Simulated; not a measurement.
# Pt: a relaxation

The task, for Pt: relax the bulk.

Method: DFT PBE+D3(BJ), scalar-relativistic, plane waves, PAW.

1 further run of the same task is left out (set aside as unsound or not needed).

**The experiment to reproduce.**

From a printed reference work, textbook, for a bulk crystal of Pt at 300 K: lattice constant a 3.9239 Å.

How close the calculation comes is told below.

## (1) The system as given

It takes space group Fm-3m (No. 225, cubic). Conventional cell: a = 3.922 Å, b = 3.922 Å, c = 3.922 Å, α = 90.00°, β = 90.00°, γ = 90.00°. Around Pt (site symmetry m-3m) lie 12 Pt at 2.77 Å.

Structure file:

```xyz
1
Lattice="0.0000 1.9609 1.9609 1.9609 0.0000 1.9609 1.9609 1.9609 0.0000" Properties=species:S:1:pos:R:3 pbc="T T T"
Pt    0.0000    0.0000    0.0000
```

The structure comes from the Crystallography Open Database.

## (2) Probe: one point at the start

input.yaml reads:

```yaml
crystal:
  lattice:
    - [0.0, 1.9609, 1.9609]
    - [1.9609, 0.0, 1.9609]
    - [1.9609, 1.9609, 0.0]
  atoms:
    - { symbol: Pt, position: [0.0, 0.0, 0.0] }
basis:
  ecutwfc: 420
kpoints:
  mp_grid: { grid: [8, 8, 8] }
hamiltonian:
  xc: pbe
  dispersion: d3bj
scf:
  occupations: { method: gaussian, width: 0.1 }
output:
  forces: true
  stress: true
  eigenvalues: true
```

The run is started by

```console
> dft run input.yaml --threads 4 --pin off --max-ram 10240MiB --backend cpu --events-out ev --progress --plain --runs-dir out
```

Log:

```text
Warning: RAYON_NUM_THREADS=4 ignored (pool sized by the plan → 4); use --threads N
Engine: dft, aarch64-unknown-linux-gnu
Pseudopotentials: kind: paw
Pseudopotential: Pt, paw, valence charge 18, recommended cutoff 420 eV (normal), Pt.paw
Functional definition: PBE
  parameter kappa = 0.804
  parameter beta = 0.06672455060314922
  exchange = pbe_x(kappa = kappa, mu = beta*pi^2/3)
  correlation = pbe_c(beta = beta)
Crystal: 1 atoms, lattice volume = 15.080 Å³
Basis set: ecut = 420 eV, 283 PW (Γ), exchange–correlation on 40×40×40 points (8 copies of the dense FFT grid, shifted against one another)
Bands: 13, of which v1, the nominal top of the filled ones, is band 9 counted from 1 (8 counted from 0)
Symmetry: 48 space group operations
Space group: Fm-3m (ITA 225), of the structure as read, at distance tolerance 2.5e-5 Å
k-points: 29 of 512
Non-local potential: Pt, projectors of the file, l = 0: 3, l = 1: 2, l = 2: 2, l = 3: 1
PAW form: soft (Blöchl's): semilocal exchange-correlation on the pseudo side does not see the compensation charge
PAW one-centre angular grid: Pt, 590 points (default); XC on 64 Gauss nodes
Initial density: superposition of atomic densities (neutral atoms: chi_scale 0, normalization atom), corrected by the library's trained network
Initial wavefunctions: pseudopotential atomic-orbital guess
Functional: x = pbe(κ = 0.804, μ = 0.2195149727645171), c = pbe(β = 0.06672455060314922)
SCF iter   1: F=—  HF=-12523.768016 eV  |F-HF|=—  |Δ(HF+E_count)|=         —  Δρ=4.38e-3  dr2=1.76e-3  ethr=1.77e-3  ⟨swp⟩=4.9  Hψ=2062  notcnv=0
preconditioner: auto → none  [metal: Δε(μ)=0.138 eV  Ē_g=14.136 eV  σ=0.100 eV  W_gap=0.48  n_scr=8 (ndim 8)  ℏωp=30.2 eV  f_vac=0.000  D(μ)=1.76/eV (n_scr^D=26)  sad-step TF]
SCF iter   2: F=—  HF=-12523.767890 eV  |F-HF|=—  |Δ(HF+E_count)|=   1.27e-4  Δρ=2.30e-3  dr2=4.45e-4  ethr=9.81e-6  ⟨swp⟩=1.7  Hψ=681  notcnv=0
SCF iter   3: F=—  HF=-12523.767964 eV  |F-HF|=—  |Δ(HF+E_count)|=   7.46e-5  Δρ=2.34e-4  dr2=3.21e-6  ethr=2.47e-6  ⟨swp⟩=2.0  Hψ=513  notcnv=0
SCF iter   4: F=—  HF=-12523.767967 eV  |F-HF|=—  |Δ(HF+E_count)|=   2.46e-6  Δρ=5.16e-5  dr2=1.60e-7  ethr=1.78e-8  ⟨swp⟩=2.3  Hψ=609  notcnv=0
iter 5 did not close the SCF: its close was put off for the readings that it lacked (scf_convergence_deferred on its scf_iter line)
SCF iter   5: F=-12523.767967 eV  HF=-12523.767967 eV  |F-HF|=7.68e-10  |Δ(HF+E_count)|=   1.16e-7  Δρ=4.70e-6  dr2=2.32e-9  ethr=8.89e-10  ⟨swp⟩=2.1  Hψ=499  notcnv=0
SCF iter   6: F=-12523.767967 eV  HF=-12523.767967 eV  |F-HF|=3.64e-12  |Δ(HF+E_count)|=  4.18e-11  Δρ=2.92e-7  dr2=4.63e-12  ethr=1.29e-11  ⟨swp⟩=2.2  Hψ=1161  notcnv=0
SCF 1 converged in 6 iterations: F = -12523.767967 eV  dr2 = 4.63e-12
SCF converged after 6 iterations
Free energy (F): -12523.767967 eV
Harris-Foulkes:  -12523.767967 eV  (|F-HF|=3.64e-12)
Internal energy: -12523.759105 eV  (E = F + TS)
E sigma→0 (E₀):  -12523.763536 eV
Entropy (-TS):   -0.008862 eV (-8.862 meV/atom)
Fermi energy:    23.336617 eV
--- Per-component energies (eV) ---
  E_band       = -129.001569
  E_kinetic    = 638.087824
  E_local      = -1459.931939  (includes V_loc(G=0)·N_el)
  E_nonlocal   = 199.589667
  E_hartree    = 542.479609
  E_xc         = -262.147266
  E_vxc        = -303.348196  (∫ρ·V_xc dr)
  E_paw        = -9453.916323  (= ΣΔE_a)
  E_vpaw       = -288.358275  (= ΣTr[D̂ρ^β])
  E_aug_tail   = 0.000205  (compensation charges beyond the density's cutoff)
  E_ewald      = -2727.141345
  E_disp       = -0.779537  (pairwise vdW)
  E_smearing   = -0.008862  (= −TS)
  E_closure    = 0.000000  (closes the sum)
  Σ components = -12523.767967   (vs F -12523.767967, Δ=0.00e0)
--- Forces (eV/Å), atoms counted from 1 ---
  atom   1  Pt    -0.00000000    -0.00000000    -0.00000000
  max |Σ_I F_I| component: 1.31e-31 eV/Å
--- Stress (GPa, compression-positive) ---
        0.808803       0.000000      -0.000000
        0.000000       0.808803      -0.000000
       -0.000000       0.000000       0.808803
  P = ⅓ Tr σ = 0.8088 GPa (8.088 kbar)
--- Band table (eV; the first three rows and the last of 29) ---
  k-point 0: bands = ["-75.1616", "-29.1506", "-29.1506", "-29.1506", "13.1702", "19.5736", "19.5736", "19.5736", "21.7295", "21.7295", "38.0248", "42.9636", "42.9636"]
  k-point 1: bands = ["-75.1568", "-29.2215", "-29.1608", "-29.1608", "13.7831", "19.3325", "19.7934", "19.7934", "21.6292", "21.6292", "38.9068", "40.5155", "43.8896"]
  k-point 2: bands = ["-75.1450", "-29.3901", "-29.1853", "-29.1853", "15.2172", "19.2320", "19.9469", "19.9469", "21.9101", "21.9101", "36.6960", "39.7456", "45.9695"]
  k-point 28: bands = ["-75.1173", "-29.4651", "-29.4651", "-29.3326", "17.7034", "18.8139", "18.8139", "21.3618", "23.8663", "30.5222", "31.6755", "31.6755", "35.4308"]
```

It took 0.79 s on 4 threads of Arm Neoverse V2, shared host; peak memory 0.26 GiB.

The probe gives pressure 0.8 GPa, largest force 0.00 eV/Å, gap on this mesh none (metal). By this gap the next run takes a mesh of 18×18×18.

## (3) Relaxing cell and atoms

input.yaml: that of step 2 with these lines changed.

```diff
@@ -10,3 +10,3 @@
 kpoints:
-  mp_grid: { grid: [8, 8, 8] }
+  mp_grid: { grid: [18, 18, 18] }
 hamiltonian:
@@ -20 +20,6 @@
   eigenvalues: true
+relax:
+  adjacent_minimum: "off"
+  f_tol: 0.005
+  max_steps: 80
+  cell: { stress_tol: 0.05 }
```

The run is started by

```console
> dft run input.yaml --threads 4 --pin off --max-ram 10240MiB --backend cpu --events-out ev --progress --plain --runs-dir out
```

Log:

```text
Warning: RAYON_NUM_THREADS=4 ignored (pool sized by the plan → 4); use --threads N
Engine: dft, aarch64-unknown-linux-gnu
Pseudopotentials: kind: paw
Pseudopotential: Pt, paw, valence charge 18, recommended cutoff 420 eV (normal), Pt.paw
Functional definition: PBE
  parameter kappa = 0.804
  parameter beta = 0.06672455060314922
  exchange = pbe_x(kappa = kappa, mu = beta*pi^2/3)
  correlation = pbe_c(beta = beta)
Crystal: 1 atoms, lattice volume = 15.080 Å³
Basis set: ecut = 420 eV, 283 PW (Γ), exchange–correlation on 40×40×40 points (8 copies of the dense FFT grid, shifted against one another)
Bands: 13, of which v1, the nominal top of the filled ones, is band 9 counted from 1 (8 counted from 0)
Symmetry: 48 space group operations
Space group: Fm-3m (ITA 225), of the structure as read, at distance tolerance 2.5e-5 Å
k-points: 195 of 5832
Non-local potential: Pt, projectors of the file, l = 0: 3, l = 1: 2, l = 2: 2, l = 3: 1
PAW form: soft (Blöchl's): semilocal exchange-correlation on the pseudo side does not see the compensation charge
PAW one-centre angular grid: Pt, 590 points (default); XC on 64 Gauss nodes
Initial density: superposition of atomic densities (neutral atoms: chi_scale 0, normalization atom), corrected by the library's trained network
Initial wavefunctions: pseudopotential atomic-orbital guess
Functional: x = pbe(κ = 0.804, μ = 0.2195149727645171), c = pbe(β = 0.06672455060314922)
SCF iter   1: F=—  HF=-12523.778399 eV  |F-HF|=—  |Δ(HF+E_count)|=         —  Δρ=3.05e-3  dr2=2.12e-4  ethr=1.77e-3  ⟨swp⟩=5.0  Hψ=13983  notcnv=0
preconditioner: auto → none  [metal: Δε(μ)=0.004 eV  Ē_g=14.217 eV  σ=0.100 eV  W_gap=0.02  n_scr=8 (ndim 8)  ℏωp=30.2 eV  f_vac=0.000  D(μ)=2.12/eV (n_scr^D=26)  sad-step TF]
SCF iter   2: F=—  HF=-12523.778728 eV  |F-HF|=—  |Δ(HF+E_count)|=   3.29e-4  Δρ=1.71e-3  dr2=7.66e-5  ethr=1.18e-6  ⟨swp⟩=2.4  Hψ=5622  notcnv=0
SCF iter   3: F=—  HF=-12523.778917 eV  |F-HF|=—  |Δ(HF+E_count)|=   1.89e-4  Δρ=3.43e-4  dr2=1.74e-5  ethr=4.25e-7  ⟨swp⟩=2.0  Hψ=3533  notcnv=0
SCF iter   4: F=—  HF=-12523.778911 eV  |F-HF|=—  |Δ(HF+E_count)|=   5.10e-6  Δρ=1.04e-4  dr2=1.03e-6  ethr=9.65e-8  ⟨swp⟩=2.5  Hψ=3567  notcnv=0
iter 5 did not close the SCF: its close was put off for the readings that it lacked (scf_convergence_deferred on its scf_iter line)
SCF iter   5: F=-12523.778912 eV  HF=-12523.778912 eV  |F-HF|=1.20e-8  |Δ(HF+E_count)|=   5.40e-8  Δρ=2.46e-5  dr2=5.39e-8  ethr=5.73e-9  ⟨swp⟩=2.1  Hψ=3412  notcnv=0
SCF iter   6: F=-12523.778912 eV  HF=-12523.778912 eV  |F-HF|=1.09e-9  |Δ(HF+E_count)|=   6.34e-9  Δρ=3.98e-6  dr2=1.96e-9  ethr=3.00e-10  ⟨swp⟩=2.1  Hψ=8535  notcnv=0
SCF 1 converged in 6 iterations: F = -12523.778912 eV  dr2 = 1.96e-9
relax step   1: F+E_penalty+E_count = -12523.77891153 eV  Δ(F+E_penalty+E_count) = +0.000e0 eV  max|allowed force component| = 0.000e0 eV/Å  Δτ_max = 0.0000 Å  P = +1.426 GPa  Ω = 15.080 Å³  (6 SCF iters, dr2 threshold 1.00e-7 eV, accepted)
Crystal: 1 atoms, lattice volume = 15.292 Å³
Basis set: ecut = 420 eV, 307 PW (Γ), exchange–correlation on 40×40×40 points (8 copies of the dense FFT grid, shifted against one another)
Initial density: handed on by an earlier stage of this run
Initial wavefunctions: those handed on with the density
iter 1 solved again at ethr=3.89e-7 eV; its pass at ethr=3.10e-3 eV (dr2=7.00e-5 eV) is discarded
SCF iter   1: F=—  HF=-12523.778150 eV  |F-HF|=—  |Δ(HF+E_count)|=         —  Δρ=9.80e-4  dr2=9.47e-5  ethr=3.89e-7  ⟨swp⟩=2.0  Hψ=16790  notcnv=0
preconditioner: auto → none  [metal: Δε(μ)=0.003 eV  Ē_g=14.057 eV  σ=0.100 eV  W_gap=0.02  n_scr=8 (ndim 8)  ℏωp=30.0 eV  f_vac=0.000  D(μ)=2.17/eV (n_scr^D=26)]
SCF iter   2: F=—  HF=-12523.778135 eV  |F-HF|=—  |Δ(HF+E_count)|=   1.52e-5  Δρ=4.73e-4  dr2=1.13e-5  ethr=3.89e-7  ⟨swp⟩=2.0  Hψ=3496  notcnv=0
SCF iter   3: F=—  HF=-12523.778135 eV  |F-HF|=—  |Δ(HF+E_count)|=   1.36e-7  Δρ=1.86e-4  dr2=1.98e-6  ethr=6.30e-8  ⟨swp⟩=2.0  Hψ=4317  notcnv=0
SCF iter   4: F=-12523.778135 eV  HF=-12523.778135 eV  |F-HF|=3.68e-9  |Δ(HF+E_count)|=   3.72e-7  Δρ=1.17e-5  dr2=4.87e-9  ethr=5.56e-10  ⟨swp⟩=3.0  Hψ=9329  notcnv=0
SCF 2 converged in 4 iterations: F = -12523.778135 eV  dr2 = 4.87e-9
relax step   2: F+E_penalty+E_count = -12523.77813546 eV  Δ(F+E_penalty+E_count) = +7.761e-4 eV  max|allowed force component| = 0.000e0 eV/Å  Δτ_max = 0.0000 Å  P = -2.387 GPa  Ω = 15.292 Å³  energy of the carried Pulay correction = -1.024e-4 eV  (4 SCF iters, dr2 threshold 1.00e-7 eV, rejected (line search))
Crystal: 1 atoms, lattice volume = 15.158 Å³
iter 1 solved again at ethr=1.87e-7 eV; its pass at ethr=3.10e-3 eV (dr2=3.36e-5 eV) is discarded
SCF iter   1: F=—  HF=-12523.779221 eV  |F-HF|=—  |Δ(HF+E_count)|=         —  Δρ=6.18e-4  dr2=3.78e-5  ethr=1.87e-7  ⟨swp⟩=2.0  Hψ=16705  notcnv=0
preconditioner: auto → none  [metal: Δε(μ)=0.002 eV  Ē_g=14.151 eV  σ=0.100 eV  W_gap=0.01  n_scr=8 (ndim 8)  ℏωp=30.2 eV  f_vac=0.000  D(μ)=2.14/eV (n_scr^D=26)]
SCF iter   2: F=—  HF=-12523.779217 eV  |F-HF|=—  |Δ(HF+E_count)|=   4.14e-6  Δρ=2.95e-4  dr2=4.37e-6  ethr=1.87e-7  ⟨swp⟩=2.1  Hψ=3488  notcnv=0
SCF iter   3: F=—  HF=-12523.779212 eV  |F-HF|=—  |Δ(HF+E_count)|=   4.38e-6  Δρ=1.17e-4  dr2=7.64e-7  ethr=2.43e-8  ⟨swp⟩=2.1  Hψ=4337  notcnv=0
SCF iter   4: F=—  HF=-12523.779215 eV  |F-HF|=—  |Δ(HF+E_count)|=   2.17e-6  Δρ=6.90e-6  dr2=1.94e-9  ethr=4.24e-9  ⟨swp⟩=1.2  Hψ=2618  notcnv=0
SCF iter   5: F=—  HF=-12523.779215 eV  |F-HF|=—  |Δ(HF+E_count)|=   2.57e-9  Δρ=1.10e-6  dr2=6.52e-11  ethr=1.08e-11  ⟨swp⟩=2.1  Hψ=4221  notcnv=0
SCF iter   6: F=-12523.779215 eV  HF=-12523.779215 eV  |F-HF|=7.28e-12  |Δ(HF+E_count)|=  2.18e-11  Δρ=1.69e-7  dr2=1.18e-12  ethr=1.00e-12  ⟨swp⟩=5.0  Hψ=9687  notcnv=0
SCF 3 converged in 6 iterations: F = -12523.779215 eV  dr2 = 1.18e-12
relax step   3: F+E_penalty+E_count = -12523.77921464 eV  Δ(F+E_penalty+E_count) = -3.031e-4 eV  max|allowed force component| = 0.000e0 eV/Å  Δτ_max = 0.0000 Å  P = -0.028 GPa  Ω = 15.158 Å³  energy of the carried Pulay correction = -3.812e-5 eV  (6 SCF iters, accepted)
Initial wavefunctions: pseudopotential atomic-orbital guess (no wavefunctions were taken with the density)
iter 1 solved again at ethr=1.78e-8 eV; its pass at ethr=3.10e-3 eV (dr2=3.20e-6 eV) is discarded
SCF iter   1: F=—  HF=-12523.779248 eV  |F-HF|=—  |Δ(HF+E_count)|=         —  Δρ=8.07e-5  dr2=2.55e-8  ethr=1.78e-8  ⟨swp⟩=2.8  Hψ=20262  notcnv=0
preconditioner: auto → none  [metal: Δε(μ)=0.002 eV  Ē_g=14.152 eV  σ=0.100 eV  W_gap=0.01  n_scr=8 (ndim 8)  ℏωp=30.2 eV  f_vac=0.000  D(μ)=2.14/eV (n_scr^D=26)]
SCF iter   2: F=—  HF=-12523.779251 eV  |F-HF|=—  |Δ(HF+E_count)|=   2.36e-6  Δρ=4.02e-5  dr2=5.98e-9  ethr=1.42e-10  ⟨swp⟩=1.5  Hψ=2938  notcnv=0
SCF iter   3: F=—  HF=-12523.779251 eV  |F-HF|=—  |Δ(HF+E_count)|=   5.35e-7  Δρ=2.22e-6  dr2=3.72e-10  ethr=3.32e-11  ⟨swp⟩=1.0  Hψ=2535  notcnv=0
SCF iter   4: F=-12523.779251 eV  HF=-12523.779251 eV  |F-HF|=7.09e-11  |Δ(HF+E_count)|=  6.88e-10  Δρ=5.04e-7  dr2=4.47e-12  ethr=1.00e-12  ⟨swp⟩=4.0  Hψ=11619  notcnv=0
SCF 4 converged in 4 iterations: F = -12523.779251 eV  dr2 = 4.47e-12
relax step   4: F+E_penalty+E_count = -12523.77925107 eV  Δ(F+E_penalty+E_count) = -3.643e-5 eV  max|allowed force component| = 0.000e0 eV/Å  Δτ_max = 0.0000 Å  P = -0.030 GPa  Ω = 15.158 Å³  stress off target by 3.00e-2 GPa  SCF on the basis re-selected at this cell (its energy is not comparable with the rows above)  (4 SCF iters)
basis re-selected at this cell: Δ(F+E_penalty+E_count) = -3.643e-5 eV, ΔP = -0.002 GPa vs the last step (what re-selecting the basis moved, of the pressure what is left beyond the Pulay correction that the steps carried, after the strain that the cell walked since its last selection, with what the two solves' SCF thresholds leave and, on support functions, any second-order correction that the steps lacked; it is no measure of the basis error at this ecutwfc). This SCF's stress stands 3.00e-2 GPa from its target on what of the cell is left free (relax.cell.stress_tol is 5.00e-2 GPa) and its largest allowed force component is 0.00e0 eV/Å (relax.f_tol is 5.00e-3 eV/Å): within both
SCF converged after 4 iterations
Free energy (F): -12523.779251 eV
Harris-Foulkes:  -12523.779251 eV  (|F-HF|=7.09e-11)
Internal energy: -12523.768534 eV  (E = F + TS)
E sigma→0 (E₀):  -12523.773892 eV
Entropy (-TS):   -0.010717 eV (-10.717 meV/atom)
Fermi energy:    23.247034 eV
--- Per-component energies (eV) ---
  E_band       = -130.790566
  E_kinetic    = 638.175025
  E_local      = -1467.868586  (includes V_loc(G=0)·N_el)
  E_nonlocal   = 199.777159
  E_hartree    = 545.404506
  E_xc         = -262.080720
  E_vxc        = -303.255101  (∫ρ·V_xc dr)
  E_paw        = -9453.984299  (= ΣΔE_a)
  E_vpaw       = -288.428225  (= ΣTr[D̂ρ^β])
  E_aug_tail   = 0.000209  (compensation charges beyond the density's cutoff)
  E_ewald      = -2722.416507
  E_disp       = -0.775320  (pairwise vdW)
  E_smearing   = -0.010717  (= −TS)
  E_closure    = 0.000000  (closes the sum)
  Σ components = -12523.779251   (vs F -12523.779251, Δ=0.00e0)
--- Forces (eV/Å), atoms counted from 1 ---
  atom   1  Pt    -0.00000000    -0.00000000    -0.00000000
  max |Σ_I F_I| component: 2.67e-32 eV/Å
--- Stress (GPa, compression-positive) ---
       -0.029981      -0.000000      -0.000000
       -0.000000      -0.029981      -0.000000
       -0.000000      -0.000000      -0.029981
  P = ⅓ Tr σ = -0.0300 GPa (-0.300 kbar)
--- Band table (eV; the first three rows and the last of 195) ---
  k-point 0: bands = ["-75.2466", "-29.2444", "-29.2444", "-29.2444", "13.0699", "19.4731", "19.4731", "19.4731", "21.6157", "21.6157", "37.8762", "42.7883", "42.7883"]
  k-point 1: bands = ["-75.2456", "-29.2588", "-29.2465", "-29.2465", "13.1944", "19.4176", "19.5228", "19.5228", "21.5877", "21.5877", "38.0676", "42.1220", "42.9758"]
  k-point 2: bands = ["-75.2428", "-29.3000", "-29.2524", "-29.2524", "13.5562", "19.2750", "19.6529", "19.6529", "21.5282", "21.5282", "38.5882", "40.7277", "43.5208"]
  k-point 194: bands = ["-75.2033", "-29.5765", "-29.5305", "-29.4233", "17.5462", "18.2908", "19.1810", "21.3321", "23.7367", "30.3693", "30.7880", "32.1606", "35.2389"]
--- Relaxed structure (3 steps of the walk, 2 accepted, 1 SCFs on fresh bases) ---
  F+E_penalty+E_count = -12523.77925107 eV   max|allowed force component| = 0.000e0 eV/Å   (the final SCF, on the basis selected at the relaxed cell)
  cell:  # Å, volume = 15.1585 Å³
    - [5.09537203289559e-35, 1.9643032022429823, 1.9643032022429823]
    - [1.9643032022429823, -6.369215041119488e-36, 1.9643032022429823]
    - [1.9643032022429823, 1.9643032022429823, -5.73229353700754e-35]
  atoms:
    - { symbol: Pt, position: [0.0, 0.0, 0.0] }
```

It took 2.3 s on 4 threads of Arm Neoverse V2, shared host; peak memory 0.32 GiB.

Relaxation path:

```
step  E - E(step 1) (eV/cell)  largest force component (eV/Å)  pressure (GPa)  volume (Å³)
   1                   0.0000                          0.0000            1.43        15.08
   2                   0.0008                          0.0000           -2.39        15.29
   3                  -0.0003                          0.0000           -0.03        15.16
   4                  -0.0003                          0.0000           -0.03        15.16
```

Step 1 is the start. Step 4 repeats the geometry before it on a plane-wave basis chosen anew for that cell, so its energy need not be comparable with the rows above. Step 2 was tried and not accepted.

Lengths and angles in the start's conventional setting:

|  | before | after | change |
| --- | --- | --- | --- |
| a (Å) | 3.922 | 3.929 | +0.2 % |
| b (Å) | 3.922 | 3.929 | +0.2 % |
| c (Å) | 3.922 | 3.929 | +0.2 % |
| volume (Å³/atom) | 15.08 | 15.16 | +0.5 % |
| shortest distance (Å) | 2.773 | 2.778 | +0.2 % |
| space group (0.01 Å) | Fm-3m | Fm-3m | same |

The run keeps the 48 symmetry operations of the start, so it could not have lowered the symmetry.

## (4) Results

```
                         quantity                                                                      value
bulk: relaxed cell (conventional)  a = 3.929 Å, b = 3.929 Å, c = 3.929 Å, α = 90.00°, β = 90.00°, γ = 90.00°
       bulk: space group (0.01 Å)                                                            Fm-3m (No. 225)
                     bulk: volume                                                              15.16 Å³/atom
```

**Reading.** Relaxation raised the bulk's volume by 0.5 %. Against the measured lattice constant a of Pt, 3.9239 Å (300 K; a printed reference work, textbook), the calculated 3.929 Å is off by +0.1 %. That is the cell relaxed with PBE+D3(BJ), without thermal expansion or zero-point motion. The runs treat Pt without spin-orbit coupling.
